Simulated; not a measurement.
# ZrS2: a point defect seen from the nuclei (Si on a Zr site), part 3 of 3

Aim: the field gradients at and around a point defect: Si on a Zr site in ZrS2, cell charge 0. The cell is a supercell built from a computed entry of the Materials Project. Planned: a single point, then a relaxation, then r2SCAN.

DFT, PBE, plane-wave PAW, default files, scalar-relativistic, as far as a step names no other. The steps go on from the part before.

## Step 4: R2SCAN at the relaxed positions

Contents of input.yaml:

```yaml
crystal:
  lattice:
    - [11.0741476494, 0.0, 0.0]
    - [-5.5370738247, 9.5904931896, 0.0]
    - [0.0, 0.0, 12.08215402]
  atoms:
    - { symbol: Si, position: [0.0, 0.0, 0.0] }
    - { symbol: Zr, position: [0.0, 0.0, 0.5] }
    - { symbol: Zr, position: [0.0, 0.332287016, 0.0] }
    - { symbol: Zr, position: [0.0, 0.333165044, 0.5] }
    - { symbol: Zr, position: [0.0, 0.667712984, 0.0] }
    - { symbol: Zr, position: [0.0, 0.666834956, 0.5] }
    - { symbol: Zr, position: [0.332287016, 0.0, 0.0] }
    - { symbol: Zr, position: [0.333165044, 0.0, 0.5] }
    - { symbol: Zr, position: [0.332287016, 0.332287016, 0.0] }
    - { symbol: Zr, position: [0.333165044, 0.333165044, 0.5] }
    - { symbol: Zr, position: [0.3333333333, 0.6666666667, 0.0011198282] }
    - { symbol: Zr, position: [0.3333333333, 0.6666666667, 0.4996060695] }
    - { symbol: Zr, position: [0.667712984, 0.0, 0.0] }
    - { symbol: Zr, position: [0.666834956, 0.0, 0.5] }
    - { symbol: Zr, position: [0.6666666667, 0.3333333333, -0.0011198282] }
    - { symbol: Zr, position: [0.6666666667, 0.3333333333, 0.5003939305] }
    - { symbol: Zr, position: [0.667712984, 0.667712984, 0.0] }
    - { symbol: Zr, position: [0.666834956, 0.666834956, 0.5] }
    - { symbol: S, position: [0.2222534602, 0.1111267301, 0.3807869106] }
    - { symbol: S, position: [0.2027614942, 0.1013807471, 0.8892264225] }
    - { symbol: S, position: [0.2221068408, 0.4442136815, 0.3804884254] }
    - { symbol: S, position: [0.2229073996, 0.4458147991, 0.8820171316] }
    - { symbol: S, position: [0.2221068408, 0.7778931592, 0.3804884254] }
    - { symbol: S, position: [0.2229073996, 0.7770926004, 0.8820171316] }
    - { symbol: S, position: [0.5556699627, 0.1113399254, 0.380955684] }
    - { symbol: S, position: [0.5546871895, 0.109374379, 0.8798531515] }
    - { symbol: S, position: [0.5556699627, 0.4443300373, 0.380955684] }
    - { symbol: S, position: [0.5546871895, 0.4453128105, 0.8798531515] }
    - { symbol: S, position: [0.5557863185, 0.7778931592, 0.3804884254] }
    - { symbol: S, position: [0.5541852009, 0.7770926004, 0.8820171316] }
    - { symbol: S, position: [0.8888732699, 0.1111267301, 0.3807869106] }
    - { symbol: S, position: [0.8986192529, 0.1013807471, 0.8892264225] }
    - { symbol: S, position: [0.8886600746, 0.4443300373, 0.380955684] }
    - { symbol: S, position: [0.890625621, 0.4453128105, 0.8798531515] }
    - { symbol: S, position: [0.8888732699, 0.7777465398, 0.3807869106] }
    - { symbol: S, position: [0.8986192529, 0.7972385058, 0.8892264225] }
    - { symbol: S, position: [0.1013807471, 0.2027614942, 0.1107735775] }
    - { symbol: S, position: [0.1111267301, 0.2222534602, 0.6192130894] }
    - { symbol: S, position: [0.109374379, 0.5546871895, 0.1201468485] }
    - { symbol: S, position: [0.1113399254, 0.5556699627, 0.619044316] }
    - { symbol: S, position: [0.1013807471, 0.8986192529, 0.1107735775] }
    - { symbol: S, position: [0.1111267301, 0.8888732699, 0.6192130894] }
    - { symbol: S, position: [0.4458147991, 0.2229073996, 0.1179828684] }
    - { symbol: S, position: [0.4442136815, 0.2221068408, 0.6195115746] }
    - { symbol: S, position: [0.4453128105, 0.5546871895, 0.1201468485] }
    - { symbol: S, position: [0.4443300373, 0.5556699627, 0.619044316] }
    - { symbol: S, position: [0.4453128105, 0.890625621, 0.1201468485] }
    - { symbol: S, position: [0.4443300373, 0.8886600746, 0.619044316] }
    - { symbol: S, position: [0.7770926004, 0.2229073996, 0.1179828684] }
    - { symbol: S, position: [0.7778931592, 0.2221068408, 0.6195115746] }
    - { symbol: S, position: [0.7770926004, 0.5541852009, 0.1179828684] }
    - { symbol: S, position: [0.7778931592, 0.5557863185, 0.6195115746] }
    - { symbol: S, position: [0.7972385058, 0.8986192529, 0.1107735775] }
    - { symbol: S, position: [0.7777465398, 0.8888732699, 0.6192130894] }
kpoints:
  mp_grid: { grid: [2, 2, 2] }
scf:
  occupations: { method: fermi_dirac, width: 0.01 }
hamiltonian:
  xc: r2scan
  pseudopotentials: { kind: paw }
output:
  forces: true
  stress: true
  populations: true
  efg:
    quadrupole_moments_barn: { Zr: -0.176, S: -0.0694 }
    contact_densities: true
```

Run with:

```
dft run input.yaml --threads 4 --pin off --max-ram 8192MiB --backend cpu --events-out ev --progress --plain --runs-dir out
```

What it wrote:

```text
Warning: RAYON_NUM_THREADS=4 ignored (pool sized by the plan → 4); use --threads N
Zr: output.efg is read without spin–orbit coupling, which moves field gradients at and beside such atoms by some per cent and up to a factor of two; PAW files take it under magnetization.noncollinear and magnetization.spin_orbit
[... 2 set-up lines as earlier in the session ...]
Pseudopotential: Si, paw, valence charge 4, recommended cutoff 500 eV (meta_gga), Si.paw
Pseudopotential: Zr, paw, valence charge 12, recommended cutoff 500 eV (meta_gga), Zr.paw
Pseudopotential: S, paw, valence charge 6, recommended cutoff 500 eV (meta_gga), S.paw
Functional definition: r2SCAN
  parameter k0 = 0.174
  parameter k1 = 0.065
  parameter a1 = 4.9479
  exchange = r2scan_x(k0 = k0, k1 = k1, a1 = a1)
  correlation = r2scan_c
Crystal: 54 atoms, lattice volume = 1283.204 Å³
Basis set: ecut = 500 eV, 32511 PW (Γ), exchange–correlation on 324×324×360 points (64 copies of the dense FFT grid, shifted against one another)
Bands: 266, of which v1, the nominal top of the filled ones, is band 212 counted from 1 (211 counted from 0)
[... 2 set-up lines as earlier in the session ...]
k-points: 4 of 8
[... 4 set-up lines as earlier in the session ...]
PAW frozen core: Si, regenerated for the run's functional (the file was generated under x = pbe(κ = 0.804, μ = 0.2195149727645171), c = pbe(β = 0.06672455060314922))
PAW frozen core: Zr, regenerated for the run's functional (the file was generated under x = pbe(κ = 0.804, μ = 0.2195149727645171), c = pbe(β = 0.06672455060314922))
PAW frozen core: S, regenerated for the run's functional (the file was generated under x = pbe(κ = 0.804, μ = 0.2195149727645171), c = pbe(β = 0.06672455060314922))
PAW one-centre angular grid: Si, 302 points (default); XC on 160 Gauss nodes
PAW one-centre angular grid: Zr, 590 points (default); XC on 160 Gauss nodes
PAW one-centre angular grid: S, 302 points (default); XC on 160 Gauss nodes
[... 2 set-up lines as earlier in the session ...]
Functional: x = r2scan, c = r2scan; τ floored in thin density (d = 2e-4 eV/Å³)
SCF iter   1: F=—  HF=-104655.831827 eV  |F-HF|=—  |Δ(HF+E_count)|=         —  Δρ=7.56e-3  dr2=1.55e0  dr2_τ=6.20e-1  ethr=1.77e-3  ⟨swp⟩=6.0  Hψ=3819  notcnv=0  defer=120
preconditioner: auto → Resta (q_TF=auto, 2.268 Å⁻¹)  ε∞=5.9  [insulator: Δε(μ)=0.939 eV  Ē_g=7.919 eV  σ=0.010 eV  W_gap=1.00  n_scr=236 (ndim 8)  ℏωp=17.6 eV  f_vac=0.030  D(μ)=0.00/eV (n_scr^D=0)  ε∞_Penn≈5.9]
SCF iter   2: F=—  HF=-104656.191267 eV  |F-HF|=—  |Δ(HF+E_count)|=   3.59e-1  Δρ=3.61e-3  dr2=1.85e-1  dr2_τ=2.54e-2  ethr=3.64e-4  ⟨swp⟩=3.0  Hψ=2020  notcnv=0  defer=200
SCF iter   3: F=—  HF=-104656.181697 eV  |F-HF|=—  |Δ(HF+E_count)|=   9.57e-3  Δρ=1.20e-3  dr2=1.60e-2  dr2_τ=7.81e-4  ethr=4.35e-5  ⟨swp⟩=2.0  Hψ=1305  notcnv=0  defer=200
[... 2 lines left out ...]
SCF iter   6: F=—  HF=-104656.183997 eV  |F-HF|=—  |Δ(HF+E_count)|=   6.91e-4  Δρ=1.55e-5  dr2=5.73e-6  dr2_τ=4.38e-7  ethr=1.18e-8  ⟨swp⟩=2.0  Hψ=1706  notcnv=0  defer=200
SCF iter   7: F=—  HF=-104656.183998 eV  |F-HF|=—  |Δ(HF+E_count)|=   1.02e-6  Δρ=5.05e-6  dr2=8.22e-7  dr2_τ=7.74e-8  ethr=1.35e-9  ⟨swp⟩=2.0  Hψ=1644  notcnv=0  defer=200
SCF iter   8: F=-104656.183998 eV  HF=-104656.183998 eV  |F-HF|=5.03e-8  |Δ(HF+E_count)|=   2.38e-8  Δρ=1.63e-6  dr2=9.67e-8  dr2_τ=7.51e-9  ethr=2.36e-11  ⟨swp⟩=11.0  Hψ=5619  notcnv=0
SCF 1 converged in 8 iterations: F = -104656.183998 eV  dr2 = 9.67e-8
SCF converged after 8 iterations
Free energy (F): -104656.183998 eV
Harris-Foulkes:  -104656.183998 eV  (|F-HF|=5.03e-8)
Internal energy: -104656.183998 eV  (E = F + TS)
E sigma→0 (E₀):  -104656.183998 eV
Fermi energy:    6.451803 eV
--- Per-component energies (eV) ---
[... 16 lines left out ...]
--- Forces (eV/Å), atoms counted from 1 ---
  atom   1  Si    -0.00000000     0.00000000     0.00000000
  atom   2  Zr     0.00000000     0.00000000     0.00000000
  atom   3  Zr     0.02946677    -0.05103795     0.00000000
  atom   4  Zr     0.00236905    -0.00410331     0.00000000
  atom   5  Zr    -0.02946677     0.05103795    -0.00000000
  atom   6  Zr    -0.00236905     0.00410331    -0.00000000
[... 48 lines left out ...]
  max |Σ_I F_I| component: 6.94e-17 eV/Å
--- Stress (GPa, compression-positive) ---
       -0.817419       0.000000       0.000000
        0.000000      -0.817419       0.000000
        0.000000       0.000000      -0.227180
  P = ⅓ Tr σ = -0.6207 GPa (-6.207 kbar)
--- PAW observables at the nuclei: V_zz in 10²¹ V/m², potentials from the cell's mean, atoms counted from 1 ---
  atom   1  Si V_zz =    -0.906397   η = 0.0000   by run symmetry: allowed
            electrostatic potential = -1355.152727 V   contact ρ = 12785.333637 e/Å³
  atom   2  Zr V_zz =    -0.251867   η = 0.0000   by run symmetry: allowed   C_q = +1.0719 MHz
            electrostatic potential = -5918.540672 V   contact ρ = 490162.967843 e/Å³
  atom   3  Zr V_zz =    +2.568395   η = 0.2625   by run symmetry: allowed   C_q = -10.9302 MHz
            electrostatic potential = -5918.451127 V   contact ρ = 490163.271860 e/Å³
  atom   4  Zr V_zz =    -0.260547   η = 0.4123   by run symmetry: allowed   C_q = +1.1088 MHz
            electrostatic potential = -5918.535054 V   contact ρ = 490163.033568 e/Å³
  atom   5  Zr V_zz =    +2.568395   η = 0.2625   by run symmetry: allowed   C_q = -10.9302 MHz
            electrostatic potential = -5918.451127 V   contact ρ = 490163.271860 e/Å³
  atom   6  Zr V_zz =    -0.260547   η = 0.4123   by run symmetry: allowed   C_q = +1.1088 MHz
            electrostatic potential = -5918.535054 V   contact ρ = 490163.033568 e/Å³
  atom   7  Zr V_zz =    +2.568395   η = 0.2625   by run symmetry: allowed   C_q = -10.9302 MHz
            electrostatic potential = -5918.451127 V   contact ρ = 490163.271861 e/Å³
  atom   8  Zr V_zz =    -0.260547   η = 0.4123   by run symmetry: allowed   C_q = +1.1088 MHz
            electrostatic potential = -5918.535054 V   contact ρ = 490163.033569 e/Å³
  atom   9  Zr V_zz =    +2.568395   η = 0.2625   by run symmetry: allowed   C_q = -10.9302 MHz
            electrostatic potential = -5918.451127 V   contact ρ = 490163.271860 e/Å³
  atom  10  Zr V_zz =    -0.260547   η = 0.4123   by run symmetry: allowed   C_q = +1.1088 MHz
            electrostatic potential = -5918.535054 V   contact ρ = 490163.033568 e/Å³
  atom  11  Zr V_zz =    -0.326938   η = 0.0000   by run symmetry: allowed   C_q = +1.3913 MHz
            electrostatic potential = -5918.477776 V   contact ρ = 490163.148833 e/Å³
  atom  12  Zr V_zz =    -0.269762   η = 0.0000   by run symmetry: allowed   C_q = +1.1480 MHz
            electrostatic potential = -5918.527392 V   contact ρ = 490163.047379 e/Å³
  atom  13  Zr V_zz =    +2.568395   η = 0.2625   by run symmetry: allowed   C_q = -10.9302 MHz
            electrostatic potential = -5918.451127 V   contact ρ = 490163.271861 e/Å³
  atom  14  Zr V_zz =    -0.260547   η = 0.4123   by run symmetry: allowed   C_q = +1.1088 MHz
            electrostatic potential = -5918.535054 V   contact ρ = 490163.033569 e/Å³
  atom  15  Zr V_zz =    -0.326938   η = 0.0000   by run symmetry: allowed   C_q = +1.3913 MHz
            electrostatic potential = -5918.477776 V   contact ρ = 490163.148833 e/Å³
  atom  16  Zr V_zz =    -0.269762   η = 0.0000   by run symmetry: allowed   C_q = +1.1480 MHz
            electrostatic potential = -5918.527392 V   contact ρ = 490163.047379 e/Å³
  atom  17  Zr V_zz =    +2.568395   η = 0.2625   by run symmetry: allowed   C_q = -10.9302 MHz
            electrostatic potential = -5918.451127 V   contact ρ = 490163.271860 e/Å³
  atom  18  Zr V_zz =    -0.260547   η = 0.4123   by run symmetry: allowed   C_q = +1.1088 MHz
            electrostatic potential = -5918.535054 V   contact ρ = 490163.033568 e/Å³
  atom  19  S  V_zz =    -0.141409   η = 0.2323   by run symmetry: allowed   C_q = +0.2373 MHz
            electrostatic potential = -1633.073169 V   contact ρ = 19738.151840 e/Å³
  atom  20  S  V_zz =    +7.589517   η = 0.0693   by run symmetry: allowed   C_q = -12.7359 MHz
            electrostatic potential = -1633.024659 V   contact ρ = 19738.727587 e/Å³
  atom  21  S  V_zz =    -0.162303   η = 0.1531   by run symmetry: allowed   C_q = +0.2724 MHz
            electrostatic potential = -1633.065253 V   contact ρ = 19738.064573 e/Å³
  atom  22  S  V_zz =    -0.324525   η = 0.4658   by run symmetry: allowed   C_q = +0.5446 MHz
            electrostatic potential = -1633.016554 V   contact ρ = 19738.135402 e/Å³
  atom  23  S  V_zz =    -0.162303   η = 0.1531   by run symmetry: allowed   C_q = +0.2724 MHz
            electrostatic potential = -1633.065253 V   contact ρ = 19738.064573 e/Å³
  atom  24  S  V_zz =    -0.324525   η = 0.4658   by run symmetry: allowed   C_q = +0.5446 MHz
            electrostatic potential = -1633.016554 V   contact ρ = 19738.135402 e/Å³
  atom  25  S  V_zz =    -0.134299   η = 0.1310   by run symmetry: allowed   C_q = +0.2254 MHz
            electrostatic potential = -1633.067888 V   contact ρ = 19738.085819 e/Å³
  atom  26  S  V_zz =    +0.677670   η = 0.4474   by run symmetry: allowed   C_q = -1.1372 MHz
            electrostatic potential = -1632.984240 V   contact ρ = 19738.070971 e/Å³
  atom  27  S  V_zz =    -0.134299   η = 0.1310   by run symmetry: allowed   C_q = +0.2254 MHz
            electrostatic potential = -1633.067888 V   contact ρ = 19738.085819 e/Å³
  atom  28  S  V_zz =    +0.677670   η = 0.4474   by run symmetry: allowed   C_q = -1.1372 MHz
            electrostatic potential = -1632.984240 V   contact ρ = 19738.070971 e/Å³
  atom  29  S  V_zz =    -0.162303   η = 0.1531   by run symmetry: allowed   C_q = +0.2724 MHz
            electrostatic potential = -1633.065253 V   contact ρ = 19738.064573 e/Å³
  atom  30  S  V_zz =    -0.324525   η = 0.4658   by run symmetry: allowed   C_q = +0.5446 MHz
            electrostatic potential = -1633.016554 V   contact ρ = 19738.135402 e/Å³
  atom  31  S  V_zz =    -0.141409   η = 0.2323   by run symmetry: allowed   C_q = +0.2373 MHz
            electrostatic potential = -1633.073169 V   contact ρ = 19738.151840 e/Å³
  atom  32  S  V_zz =    +7.589517   η = 0.0693   by run symmetry: allowed   C_q = -12.7359 MHz
            electrostatic potential = -1633.024659 V   contact ρ = 19738.727587 e/Å³
  atom  33  S  V_zz =    -0.134299   η = 0.1310   by run symmetry: allowed   C_q = +0.2254 MHz
            electrostatic potential = -1633.067888 V   contact ρ = 19738.085819 e/Å³
  atom  34  S  V_zz =    +0.677670   η = 0.4474   by run symmetry: allowed   C_q = -1.1372 MHz
            electrostatic potential = -1632.984240 V   contact ρ = 19738.070971 e/Å³
  atom  35  S  V_zz =    -0.141409   η = 0.2323   by run symmetry: allowed   C_q = +0.2373 MHz
            electrostatic potential = -1633.073169 V   contact ρ = 19738.151839 e/Å³
  atom  36  S  V_zz =    +7.589517   η = 0.0693   by run symmetry: allowed   C_q = -12.7359 MHz
            electrostatic potential = -1633.024659 V   contact ρ = 19738.727587 e/Å³
  atom  37  S  V_zz =    +7.589517   η = 0.0693   by run symmetry: allowed   C_q = -12.7359 MHz
            electrostatic potential = -1633.024659 V   contact ρ = 19738.727587 e/Å³
  atom  38  S  V_zz =    -0.141409   η = 0.2323   by run symmetry: allowed   C_q = +0.2373 MHz
            electrostatic potential = -1633.073169 V   contact ρ = 19738.151839 e/Å³
  atom  39  S  V_zz =    +0.677670   η = 0.4474   by run symmetry: allowed   C_q = -1.1372 MHz
            electrostatic potential = -1632.984240 V   contact ρ = 19738.070971 e/Å³
  atom  40  S  V_zz =    -0.134299   η = 0.1310   by run symmetry: allowed   C_q = +0.2254 MHz
            electrostatic potential = -1633.067888 V   contact ρ = 19738.085819 e/Å³
  atom  41  S  V_zz =    +7.589517   η = 0.0693   by run symmetry: allowed   C_q = -12.7359 MHz
            electrostatic potential = -1633.024659 V   contact ρ = 19738.727587 e/Å³
  atom  42  S  V_zz =    -0.141409   η = 0.2323   by run symmetry: allowed   C_q = +0.2373 MHz
            electrostatic potential = -1633.073169 V   contact ρ = 19738.151840 e/Å³
  atom  43  S  V_zz =    -0.324525   η = 0.4658   by run symmetry: allowed   C_q = +0.5446 MHz
            electrostatic potential = -1633.016554 V   contact ρ = 19738.135402 e/Å³
  atom  44  S  V_zz =    -0.162303   η = 0.1531   by run symmetry: allowed   C_q = +0.2724 MHz
            electrostatic potential = -1633.065253 V   contact ρ = 19738.064573 e/Å³
  atom  45  S  V_zz =    +0.677670   η = 0.4474   by run symmetry: allowed   C_q = -1.1372 MHz
            electrostatic potential = -1632.984240 V   contact ρ = 19738.070971 e/Å³
  atom  46  S  V_zz =    -0.134299   η = 0.1310   by run symmetry: allowed   C_q = +0.2254 MHz
            electrostatic potential = -1633.067888 V   contact ρ = 19738.085819 e/Å³
  atom  47  S  V_zz =    +0.677670   η = 0.4474   by run symmetry: allowed   C_q = -1.1372 MHz
            electrostatic potential = -1632.984240 V   contact ρ = 19738.070971 e/Å³
  atom  48  S  V_zz =    -0.134299   η = 0.1310   by run symmetry: allowed   C_q = +0.2254 MHz
            electrostatic potential = -1633.067888 V   contact ρ = 19738.085819 e/Å³
  atom  49  S  V_zz =    -0.324525   η = 0.4658   by run symmetry: allowed   C_q = +0.5446 MHz
            electrostatic potential = -1633.016554 V   contact ρ = 19738.135402 e/Å³
  atom  50  S  V_zz =    -0.162303   η = 0.1531   by run symmetry: allowed   C_q = +0.2724 MHz
            electrostatic potential = -1633.065253 V   contact ρ = 19738.064573 e/Å³
  atom  51  S  V_zz =    -0.324525   η = 0.4658   by run symmetry: allowed   C_q = +0.5446 MHz
            electrostatic potential = -1633.016554 V   contact ρ = 19738.135402 e/Å³
  atom  52  S  V_zz =    -0.162303   η = 0.1531   by run symmetry: allowed   C_q = +0.2724 MHz
            electrostatic potential = -1633.065253 V   contact ρ = 19738.064573 e/Å³
  atom  53  S  V_zz =    +7.589517   η = 0.0693   by run symmetry: allowed   C_q = -12.7359 MHz
            electrostatic potential = -1633.024659 V   contact ρ = 19738.727587 e/Å³
  atom  54  S  V_zz =    -0.141409   η = 0.2323   by run symmetry: allowed   C_q = +0.2373 MHz
            electrostatic potential = -1633.073169 V   contact ρ = 19738.151840 e/Å³
--- Band table (eV) ---
[... 4 lines left out ...]
--- Löwdin populations: 54 sites ---
  site symbol       q [e]
[... 54 lines left out ...]
  spilling = 0.006070 (of n_electrons = 424.000000)
```

Run time: 95 s. Hardware: 4 threads of Arm Neoverse V2, shared host; peak memory 6.5 GiB.

State: gap on the mesh 0.81 eV, largest force 0.068 eV/Å, pressure -0.6 GPa.

What changed since step 3 (V_zz in 10²¹ V/m²):

```csv
site,atoms,"V_zz, PBE relaxed","V_zz, r2SCAN","η, PBE relaxed","η, r2SCAN"
Si,1,-1.03,-0.91,0.00,0.00
S20,"20, 32, 36, …",7.61,7.59,0.05,0.07
Zr3,"3, 5, 7, …",2.63,2.57,0.25,0.26
S22,"22, 24, 30, …",-0.37,-0.32,0.39,0.47
S19,"19, 31, 35, …",-0.14,-0.14,0.26,0.23
S26,"26, 28, 34, …",0.64,0.68,0.50,0.45
Zr2,2,-0.44,-0.25,0.00,0.00
S21,"21, 23, 29, …",-0.18,-0.16,0.17,0.15
Zr11,"11, 15",-0.54,-0.33,0.00,0.00
Zr4,"4, 6, 8, …",-0.45,-0.26,0.21,0.41
S25,"25, 27, 33, …",-0.14,-0.13,0.12,0.13
Zr12,"12, 16",-0.46,-0.27,0.00,0.00
```

The sizes of the gradients above 0.15 moved by 12 % in the median, 43 % at the site that moves most (small gradients counted from 0.15; Zr2, -0.44 to -0.25). The cutoff follows the datasets, from 420 to 500 eV.

## Step 5: From gradients to spectra (values of step 3)

³³S (I = 3/2, Q = -69.40 mb) in zero field: pure quadrupole lines, for atoms at rest. Strengths are squared matrix elements for a powder, against the strongest line of the same site.

```csv
site,count,line (MHz),strength
S20,6,6.39,1.00
S22,6,0.315,1.00
S19,6,0.123,1.00
S26,6,0.561,1.00
S21,6,0.149,1.00
S25,6,0.114,1.00
```

## Step 6: Outcome

This closing draws on all 3 parts.

```
                            quantity                                                                                                                                                            value
                      state (step 3)                                                                                              gap on the mesh 0.51 eV, largest force 0.020 eV/Å, pressure 0.0 GPa
    V_zz by site, step 3 (10²¹ V/m²)                                                                            Si -1.03, S20 7.61, Zr3 2.63, S22 -0.37, S19 -0.14, S26 0.64, Zr2 -0.44, S21 -0.18, …
         largest C_Q in size, step 3                                                                                                                                             12.8 MHz, ³³S at S20
step 3 (ions relaxed) against step 2  16 % in the median, over a factor of two at the site that moves most (small gradients counted from 0.15; Zr3, -0.37 to 2.63), with a change of sign at Zr3, S26
      step 4 (r2SCAN) against step 3                                                    12 % in the median, 43 % at the site that moves most (small gradients counted from 0.15; Zr2, -0.44 to -0.25)
```

The largest gradient sits at S20 (1 Si at 2.36 Å, 2 Zr at 2.59 Å). The runs allow no spin. The relaxation kept the symmetry P-3m1, so a distorted place of lower energy may have been missed. Relaxing moved atoms by up to 0.21 Å and single gradients by over a factor of two in size at the worst site (16 % in the median) (gradients over 0.15 counted), so at some sites the starting positions were a poor guide. Going from PBE relaxed to r2SCAN moves the gradients by up to 43 % at the worst site (12 % in the median). The ³³S zero-field lines reach up to 6.39 MHz, for nuclei at rest; thermal motion mostly lowers such lines a little. The defect repeats with the cell of 54 atoms, so it feels its images: sites between two images don't show the values beside a lone defect, and zeros or small values of η there can come from the images' arrangement. S and Zr carry a gradient in the pure host already, so the values there aren't the defect's effect alone. The relaxation keeps the site symmetry -3m of the start, so the impurity can't leave its site; a start off the site could end lower. With a gap of 0.5 eV on this mesh, small gradients can still move by 0.1 × 10²¹ V/m² or more as the k-mesh gets denser. The program warns that gradients near heavy atoms lack spin–orbit coupling.

The gaps are Kohn-Sham values of a semilocal functional, not quasiparticle or optical gaps. Such gaps usually fall short of the measured ones.
